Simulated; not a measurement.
## Ac: the effect of functional

Ac:

```
Ac
1.0
     0.00000    2.65550    2.65550
     2.65550    0.00000    2.65550
     2.65550    2.65550    0.00000
Ac
1
Direct
  0.00000 0.00000 0.00000
```

Alike in all runs:

* Program: an electronic-structure code
* Task: band structure
* Potentials or basis: built-in PAW earlier set
* Cutoff: 590 eV (not typed: the program's choice for these potentials)
* k mesh: 9 × 9 × 9
* Occupations: fermi-dirac, width 0.05 eV
* Spin: no spin polarisation

One run gave: pressure 9.5 GPa. Which functional did it use?
A. revPBE
B. r2SCAN
C. PBEsol
D. RPBE
E. BLYP

E.

```tsv
functional	pressure (GPa)
PBEsol	3.8
RPBE	7.5
revPBE	7.1
BLYP	9.5
r2SCAN	6.3
```

Caveats: the PAW data sets come from PBE, with cores solved anew for the run's functional, which leaves a small shift of forces and pressure; the magnetic or orbital state may not be the lowest (some runs).

Runs at the PBE level aren't shown here.

Time and hardware: 5 timed runs behind this took 0.99 to 2.2 s of wall time each (median 1 s), on 2 threads of AMD EPYC 9R45 (Zen 5). The hosts were shared, and the program was a development build.
